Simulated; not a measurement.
# Two runs on InTe

The cell comes from COD entry 1537671, which wasn't checked; take it as a given geometry. The listed cell was then made from it by scaling, straining or moving an atom.

First run: DFT, PBE, all-electron LAPW, scalar-relativistic.

Command: `dft run input.yaml --threads 1 --pin off --max-ram 2048MiB --backend cpu --events-out ev --progress --plain --runs-dir out` The run took 15 s on 1 thread of Arm Neoverse V1, with other jobs on the host, peak memory 0.36 GiB.

```yaml
crystal:
  lattice:
    - [3.6398360638, 0.0, 0.0]
    - [0.0, 3.6398360638, 0.0]
    - [0.0, 0.0, 3.6398360638]
  atoms:
    - { symbol: In, position: [0.0, 0.0, 0.0] }
    - { symbol: Te, position: [0.5, 0.5, 0.5] }
kpoints:
  mp_grid: { grid: [10, 10, 10] }
scf:
  occupations: { method: fermi_dirac, width: 0.05 }
hamiltonian:
  xc: pbe
  pseudopotentials: { kind: all_electron, lapw: { basis_error: 0.001 } }
output:
  forces: true
  stress: true
  eigenvalues: true
```

Result: converged; pressure 11.69 GPa; 9 SCF iterations.

Spin–orbit coupling is left out, though it moves levels of the heavy atoms by tenths of an eV or more.

A second input differs as follows:

```diff
@@ -11,7 +11,9 @@
 scf:
   occupations: { method: fermi_dirac, width: 0.05 }
+  max_iter: 50
 hamiltonian:
   xc: pbe
   pseudopotentials: { kind: all_electron, lapw: { basis_error: 0.001 } }
+  hubbard: { sites: [{ species: Te, l: p, u_eff: -5.0 }] }
 output:
   forces: true
```

**Question.** What is wrong with it, and what does the program do?

**Answer.** The fault is an enormous or negative U. The run converged; pressure 10.92 GPa; 9 SCF iterations. Such numbers aren't properties of the crystal. The log ends:
```
--- Band table (eV; the first three rows and the last of 56) ---
  k-point 0: bands = ["-144.1583", "-99.2494", "-94.1982", "-94.1982", "-94.1982", "-57.7347", "-57.7347", "-57.7347", "-21.5385", "-21.5385", "-21.5254", "-21.5254", "-21.5254", "1.5297", "1.5297", "1.6954", "1.6954", "1.6954", "2.2875", "13.3240", "14.6018", "14.6018", "14.6018", "19.7096", "19.7096", "24.6917", "24.6917"]
  k-point 1: bands = ["-144.1582", "-99.2485", "-94.1982", "-94.1982", "-94.1982", "-57.7350", "-57.7348", "-57.7348", "-21.5385", "-21.5372", "-21.5257", "-21.5257", "-21.5253", "1.5309", "1.5438", "1.6885", "1.6885", "1.6958", "2.3891", "12.4549", "14.7190", "14.7190", "15.0978", "19.7874", "20.3692", "24.0503", "24.1262"]
  k-point 2: bands = ["-144.1581", "-99.2472", "-94.1983", "-94.1982", "-94.1982", "-57.7354", "-57.7349", "-57.7349", "-21.5384", "-21.5338", "-21.5265", "-21.5265", "-21.5252", "1.5341", "1.5804", "1.6704", "1.6704", "1.6968", "2.6682", "11.0470", "15.0585", "15.0585", "15.7110", "20.0174", "21.5619", "22.8563", "22.8563"]
  k-point 55: bands = ["-144.1583", "-99.2493", "-94.1983", "-94.1983", "-94.1983", "-57.7362", "-57.7362", "-57.7362", "-21.5319", "-21.5319", "-21.5319", "-21.5180", "-21.5180", "1.5344", "1.5344", "1.5344", "1.7898", "1.7898", "5.6403", "13.1398", "13.1398", "13.1398", "13.9602", "15.1912", "15.1912", "15.1912", "32.4914"]
Occupation matrices written to <dir>
```
